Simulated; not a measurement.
## How far is PAW off for CsH?

```
CELL_PARAMETERS angstrom
0.00000 3.19125 3.19125
3.19125 0.00000 3.19125
3.19125 3.19125 0.00000
ATOMIC_POSITIONS crystal
Cs 0.00000 0.00000 0.00000
H 0.50000 0.50000 0.50000
```

Atom numbers follow the list: Cs1, H2.

Conventional cell: a = 6.383 Å, b = 6.383 Å, c = 6.383 Å, α = 90.00°, β = 90.00°, γ = 90.00°. Cs (atom 1) has 6 H at 3.19 Å as nearest neighbours. Around H (atom 2) lie 6 Cs at 3.19 Å.

The cell is the one relaxed in the Materials Project (mp-1057286), not relaxed further here; entries there can be hypothetical.

Spin–orbit coupling is left out, though it moves levels of the heavy atoms by tenths of an eV or more.

Levels of theory: DFT, PBE, PAW with the program's default frozen-core files, scalar-relativistic; DFT, PBE, all-electron LAPW, scalar-relativistic.

For PAW: a Γ-centred 7×7×7 k mesh, Fermi–Dirac smearing of 0.02 eV, cutoff 420 eV, no spin polarisation. LAPW targets a basis error of 0.5 meV/atom. The runs share mesh, smearing and spin set-up. Plane-wave (PAW) pressures include the program's estimate of the Pulay term.

Stress and pressure are positive in compression.

Levels count from the top of the valence band.

PAW results:

| quantity | PAW |
| --- | --- |
| pressure (GPa) | 0.23 |
| band gap (eV) | 2.334 |
| highest filled level at X (eV) | -1.128 |
| lowest empty level at X (eV) | 3.217 |
| highest filled level at K (eV) | -0.747 |
| lowest empty level at K (eV) | 3.505 |
| highest filled level at W (eV) | -0.709 |
| lowest empty level at W (eV) | 4.243 |

Question: What does full-potential LAPW give for the same quantities?

Answer: 
```csv
quantity,LAPW
pressure (GPa),0.23
band gap (eV),2.333
highest filled level at X (eV),-1.128
lowest empty level at X (eV),3.216
highest filled level at K (eV),-0.747
lowest empty level at K (eV),3.504
highest filled level at W (eV),-0.709
lowest empty level at W (eV),4.242
```

Timing: of two timed runs behind this (inputs of 2 atoms), the shorter took 1.9 s of wall time and the longer 2.1 s, on one thread (processor not recorded). Launch command: `dft run input.yaml --threads 1 --pin off --max-ram 2048MiB --backend cpu --events-out ev --progress --plain --runs-dir out`. The program was a development build.
